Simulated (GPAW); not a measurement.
WO3:

```
W O
1.0
     3.80620    0.00000    0.00000
     0.00000    3.80620    0.00000
     0.00000    0.00000    3.80620
W O
1 3
Direct
  0.00000 0.00000 0.00000
  0.50000 0.00000 0.00000
  0.00000 0.50000 0.00000
  0.00000 0.00000 0.50000
```

The cell comes from a database or a generator and needn't be the stable form of this composition.

Base run:

| Item | Value |
| --- | --- |
| Program | GPAW 26.7.0 |
| Functional | PBE |
| Potentials or basis | GPAW PAW data sets (gpaw-data 1.2.1) |
| Cutoff | 600 eV |
| Basis | pw |
| k mesh | 6 × 6 × 6 |
| Occupations | fermi-dirac, width 0.001 eV |
| Spin | no spin polarisation |
| Hubbard terms | W d U = 2.0 eV |

Its results: band gap on the k mesh 0.80 eV, indirect (least direct gap 1.87 eV); electronic dielectric tensor (diagonal) 7.10.

Task: After a change of settings the same cell gave: band gap on the k mesh 1.05 eV, indirect (least direct gap 2.14 eV); electronic dielectric tensor (diagonal) 6.44. Which change was it?
A. hubbard terms from W d U = 2.0 eV to W d U = 4.0 eV
B. hubbard terms from W d U = 2.0 eV to W d U = 6.0 eV
C. hubbard terms from W d U = 2.0 eV to none

Result: A.

Caveats: the long-wavelength limit can be off by several per cent where d states take part; response on these states lacks terms of the Hamiltonian; spin-orbit coupling is left out, which moves the levels of the heavy elements; an odd mesh through Γ misses points on the zone boundary, where band edges often lie.

Time and hardware: 7 timed runs behind this (inputs of 4 atoms) needed 16 s to 3.4 min of wall time each (median 2 min), on one thread of Arm Neoverse V1 or Intel Xeon Platinum 8581C (Emerald Rapids). The hosts were shared with other jobs.
